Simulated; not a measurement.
A plane-wave DFT run (scalar-relativistic PAW potentials unless the input names others): input and command.

```yaml
crystal:
  lattice:
    - [4.2753852178, 0.0, 0.0]
    - [0.0, 4.2753852178, 0.0]
    - [0.0, 0.0, 4.2753852178]
  atoms:
    - { symbol: K, position: [0.0, 0.0, 0.0] }
    - { symbol: Mn, position: [0.5, 0.5, 0.5], spin: 4.64 }
    - { symbol: F, position: [0.0, 0.5, 0.5] }
    - { symbol: F, position: [0.5, 0.0, 0.5] }
    - { symbol: F, position: [0.5, 0.5, 0.0] }
  symmetry: { detect: false }
basis:
  ecutwfc: 420
kpoints:
  mp_grid: { grid: [6, 6, 6] }
hamiltonian:
  xc: pbe
  hubbard: { sites: [{ species: Mn, l: d, u_eff: 3.9 }] }
scf:
  occupations: { method: gaussian, width: 0.02 }
  initial_density: { chi_scale: 0.0 }
output:
  forces: true
  eigenvalues: true
  stress: true
magnetization:
  spin_polarized: true
```

```bash
dft run input.yaml --threads 1 --pin off --max-ram 2560MiB --backend cpu --events-out ev --progress --plain --runs-dir out
```

Abridged log:
```
K: projections on atomic orbitals take those of the free atom [Ne] 3s2 3p6 4s1, of charge +0.00 (hamiltonian.pseudopotentials.projection_atoms); the dataset's partial waves leave at most 2.3e-7 of an orbital's norm unspanned inside its sphere
Mn: projections on atomic orbitals take those of the free atom [Ne] 3s2 3p6 3d5 4s2, of charge +0.00 (hamiltonian.pseudopotentials.projection_atoms); the dataset's partial waves leave at most 9.0e-7 of an orbital's norm unspanned inside its sphere
F: projections on atomic orbitals take those of the free atom [He] 2s2 2p5, of charge +0.00 (hamiltonian.pseudopotentials.projection_atoms); the dataset's partial waves leave at most 1.6e-8 of an orbital's norm unspanned inside its sphere
Pseudopotentials: kind: paw
Pseudopotential: K, paw, valence charge 9, recommended cutoff 420 eV (normal)
Pseudopotential: Mn, paw, valence charge 15, recommended cutoff 420 eV (normal)
Pseudopotential: F, paw, valence charge 7, recommended cutoff 420 eV (normal)
Functional definition: PBE
Crystal: 5 atoms, lattice volume = 78.149 Å³
Basis set: ecut = 420 eV, 1551 PW (Γ), exchange–correlation on 60×60×60 points (8 copies of the dense FFT grid, shifted against one another)
Bands: 30, of which v1, the nominal top of the filled ones, is band 23 counted from 1 (22 counted from 0)
Symmetry: 1 space group operations
k-points: 112 of 216 (time reversal used)
Initial density: superposition of atomic densities (chi_scale 0, normalization cell)
Starting moments: Σ|m| = 4.64 μB on 1 of 5 sites
Initial wavefunctions: pseudopotential atomic-orbital guess
Functional: x = pbe(κ = 0.804, μ = 0.21951497), c = pbe(β = 0.06672455)
SCF iter   1: F=—  HF=-7867.191286 eV  |F-HF|=—  |Δ(HF+E_count)|=         —  Δρ=5.55e-2 (↑5.55e-2 ↓4.91e-2) dr2=6.71e0  dr2_m=2.79e-1  M=5.000 μB ∫|m|=5.000 μB  β_m=1.00  ethr=3.10e-3  ⟨swp⟩=5.6  Hψ=26954  notcnv=0
spin=Collinear: Resta preconditioning applied to the charge; magnetization (m = ρ↑ − ρ↓) channel mixes plain (no charge-response kernel on spin).
SCF iter   2: F=—  HF=-7865.737240 eV  |F-HF|=—  |Δ(HF+E_count)|=    1.45e0  Δρ=2.09e-2 (↑2.09e-2 ↓1.94e-2) dr2=1.49e0  dr2_m=1.82e-3  M=5.000 μB ∫|m|=5.000 μB  β_m=1.00  ethr=3.10e-3  ⟨swp⟩=2.0  Hψ=13632  notcnv=0  defer=472
SCF iter   3: F=—  HF=-7865.578246 eV  |F-HF|=—  |Δ(HF+E_count)|=   1.59e-1  Δρ=1.26e-2 (↑1.20e-2 ↓1.26e-2) dr2=2.45e-1  dr2_m=3.21e-4  M=5.000 μB ∫|m|=5.001 μB  β_m=1.00  ethr=3.10e-3  ⟨swp⟩=2.1  Hψ=11498  notcnv=0  defer=472
SCF iter   4: F=—  HF=-7865.631533 eV  |F-HF|=—  |Δ(HF+E_count)|=   5.33e-2  Δρ=3.26e-3 (↑3.26e-3 ↓2.49e-3) dr2=1.97e-2  dr2_m=4.78e-4  M=5.000 μB ∫|m|=5.002 μB  β_m=0.30  ethr=5.45e-4  ⟨swp⟩=3.6  Hψ=13554  notcnv=0  defer=450
SCF iter   5: F=—  HF=-7865.664441 eV  |F-HF|=—  |Δ(HF+E_count)|=   3.29e-2  Δρ=1.83e-3 (↑1.83e-3 ↓1.43e-3) dr2=4.69e-3  dr2_m=1.43e-4  M=5.000 μB ∫|m|=5.003 μB  β_m=1.00  ethr=4.38e-5  ⟨swp⟩=2.5  Hψ=10175  notcnv=0  defer=450
SCF iter   6: F=—  HF=-7865.684231 eV  |F-HF|=—  |Δ(HF+E_count)|=   1.98e-2  Δρ=8.62e-4 (↑8.62e-4 ↓7.53e-4) dr2=1.17e-3  dr2_m=3.38e-5  M=5.000 μB ∫|m|=5.003 μB  β_m=1.00  ethr=1.04e-5  ⟨swp⟩=2.1  Hψ=11506  notcnv=0  defer=450
SCF iter   7: F=—  HF=-7865.692214 eV  |F-HF|=—  |Δ(HF+E_count)|=   7.98e-3  Δρ=2.30e-4 (↑2.30e-4 ↓2.22e-4) dr2=1.05e-4  dr2_m=1.92e-6  M=5.000 μB ∫|m|=5.003 μB  β_m=1.00  ethr=2.60e-6  ⟨swp⟩=2.1  Hψ=11062  notcnv=0  defer=450
SCF iter   8: F=—  HF=-7865.696288 eV  |F-HF|=—  |Δ(HF+E_count)|=   4.07e-3  Δρ=1.43e-4 (↑1.43e-4 ↓1.27e-4) dr2=2.31e-5  dr2_m=1.50e-6  M=5.000 μB ∫|m|=5.004 μB  β_m=0.30  ethr=2.34e-7  ⟨swp⟩=2.0  Hψ=12013  notcnv=0  defer=450
Mixer restart at iter 8: flushing history
spin-set hold released at iteration 8 (site moments contracting): the magnetisation degrees of freedom join the quasi-Newton model from the next iteration; the mixer history was flushed
SCF iter   9: F=—  HF=-7865.698242 eV  |F-HF|=—  |Δ(HF+E_count)|=   1.95e-3  Δρ=1.05e-4 (↑1.05e-4 ↓1.03e-4) dr2=1.35e-5  dr2_m=1.63e-6  M=5.000 μB ∫|m|=5.004 μB  β_m=0.65  ethr=5.13e-8  ⟨swp⟩=2.7  Hψ=11426  notcnv=0  defer=450
SCF iter  10: F=—  HF=-7865.700144 eV  |F-HF|=—  |Δ(HF+E_count)|=   1.90e-3  Δρ=4.63e-5 (↑4.63e-5 ↓3.15e-5) dr2=8.33e-7  dr2_m=9.70e-7  M=5.000 μB ∫|m|=5.004 μB  β_m=0.82  ethr=3.01e-8  ⟨swp⟩=2.0  Hψ=11380  notcnv=0  defer=450
SCF iter  11: F=—  HF=-7865.700144 eV  |F-HF|=—  |Δ(HF+E_count)|=   6.26e-7  Δρ=1.96e-5 (↑8.57e-6 ↓1.96e-5) dr2=3.21e-7  dr2_m=1.03e-7  M=5.000 μB ∫|m|=5.004 μB  β_m=0.91  ethr=1.85e-9  ⟨swp⟩=2.0  Hψ=11230  notcnv=0  defer=450
SCF iter  12: F=—  HF=-7865.700145 eV  |F-HF|=—  |Δ(HF+E_count)|=   1.69e-7  Δρ=1.65e-5 (↑1.65e-5 ↓8.34e-6) dr2=2.75e-7  dr2_m=1.57e-8  M=5.000 μB ∫|m|=5.004 μB  β_m=0.75  ethr=7.13e-10  ⟨swp⟩=2.0  Hψ=11310  notcnv=0  defer=450
SCF iter  13: F=-7865.700145 eV  HF=-7865.700145 eV  |F-HF|=3.00e-11  |Δ(HF+E_count)|=   7.46e-8  Δρ=1.92e-6 (↑1.56e-6 ↓1.92e-6) dr2=7.80e-9  dr2_m=3.34e-10  M=5.000 μB ∫|m|=5.004 μB  ethr=2.22e-10  ⟨swp⟩=7.7  Hψ=31187  notcnv=0
SCF 1 converged in 13 iterations: F = -7865.700145 eV  dr2 = 7.80e-9
SCF converged after 13 iterations
Magnetization: 5.0000 μB (25.0000 up, 20.0000 down)
Absolute magnetization: 5.0042 μB (∫|ρ↑−ρ↓|, with the PAW one-centre terms)
Spin contamination: 0.0042 ħ² per cell (⟨S²⟩ above its minimum at these occupations)
Per-site moments (μB) at R_I (Å): [(0.00059039, 1.24705097), (4.26527921, 0.88179820), (0.04956513, 0.88179820), (0.04956513, 0.88179820), (0.04956513, 0.88179820)]
Free energy (F): -7865.700145 eV
Harris-Foulkes:  -7865.700145 eV  (|F-HF|=3.00e-11)
Internal energy: -7865.700145 eV  (E = F + TS)
E sigma→0 (E₀):  -7865.700145 eV
Fermi energy:    6.445823 eV
--- Forces (eV/Å), atoms counted from 1 ---
  atom   1  K      0.00000000     0.00000000     0.00000000
  atom   2  Mn     0.00000000     0.00000000     0.00000000
  atom   3  F      0.00000001    -0.00000003     0.00000002
  atom   4  F      0.00000003     0.00000002     0.00000001
  atom   5  F     -0.00000004     0.00000000     0.00000000
--- Stress (GPa, compression-positive) ---
        0.086868       0.000000       0.000000
        0.000000       0.086867       0.000000
        0.000000       0.000000       0.086868
  P = ⅓ Tr σ = 0.0869 GPa (0.869 kbar)
Occupation matrices written to <dir>
```

Apart from outputs, empty bands and the relaxation, which only the reference makes, the input differs from a reference run on usual settings in scf.initial_density.chi_scale: not typed → 0.0; crystal.symmetry: not typed → {"detect": false}. The reference, at the same geometry, ended its own course with pressure 0.09 GPa, largest force 0.000 eV/Å, gap on the mesh 2.70 eV. This run converged in 13 SCF iterations with an energy at zero smearing within 0.01 meV/atom of the reference's, pressure 0.09 GPa, largest force 0.000 eV/Å, gap on the mesh 2.70 eV.

Moments start parallel, and another magnetic order may lie lower.

The run took 35 s on 1 thread of Intel(R) Xeon(R) 6975P-C (Granite Rapids) (shared host), peak memory 0.75 GiB.